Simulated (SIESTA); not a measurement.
**SrVO3 under changes of volume**

One of the cells (11.333 Å³/atom); the others are scaled copies at fixed shape and fractional positions:

```
Sr V O
1.0
     3.84090    0.00000    0.00000
     0.00000    3.84090    0.00000
     0.00000    0.00000    3.84090
Sr V O
1 1 3
Direct
  0.50000 0.50000 0.50000
  0.00000 0.00000 0.00000
  0.00000 0.00000 0.50000
  0.00000 0.50000 0.00000
  0.50000 0.00000 0.00000
```

```yaml
Program: SIESTA 5.4.2
Functional: LDA
Potentials_or_basis: PseudoDojo 0.4 standard (LDA files)
Basis: DZP (energy shift 0.003 Ry; two zetas on semicore shells; d shell added on Sr)
Grid_cutoff: 800 Ry
Energy_shift: 0.003 Ry
k_mesh: 5 × 5 × 5
Occupations: fermi-dirac, width 0.05 eV
Spin: collinear spin, ferromagnetic start
Starting_moments: "[0.0, 2.0, 0.0, 0.0, 0.0] μB"
```

| volume (Å³/atom) | energy over the lowest point (meV/atom) | pressure (GPa) | moment (μB per cell) |
| --- | --- | --- | --- |
| 10.653 | 4.42 | 5.4 | 0.64 |
| 10.879 | 0.00 | 0.6 | 0.71 |
| 11.106 | 2.18 | -3.7 | 0.73 |
| 11.333 | 10.09 | -7.5 | 0.74 |
| 11.559 | 23.23 | -11.0 | 0.75 |
| 11.786 | 41.00 | -14.1 | 0.75 |
| 12.013 | ? | ? | ? |

What does the run at 12.013 Å³/atom give?

Energy over the lowest point 62.92 meV/atom; pressure -16.9 GPa; moment 0.75 μB per cell.

Worked out: A Birch-Murnaghan fit of order 3 (a polynomial in V^(-2/3)) to the other rows has its minimum at 10.91 Å³/atom with B0 = V·E''(V) = 218 GPa and B' = 4.6. It gives 62.91 meV/atom at 12.013 Å³/atom, against the run's 62.92, and -dE/dV = -16.8 GPa, against -16.9. A parabola through the other rows of the moment, of slope -0.13 μB per Å³/atom there, extrapolates to 0.72 μB, against the run's 0.75.

Energies are extrapolated to zero smearing.

Caveats: the basis of atomic orbitals isn't converged, which shifts pressures, moduli and gaps.

Time and hardware: 7 timed runs behind this (LDA single point; inputs of 5 atoms) needed 3.3 to 5.5 min of wall time each (median 3.4 min), on one thread of Arm Neoverse V2. Launch command of the longest: `siesta SrVO3.fdf > SrVO3.out 2>&1`. The hosts were shared with other jobs.
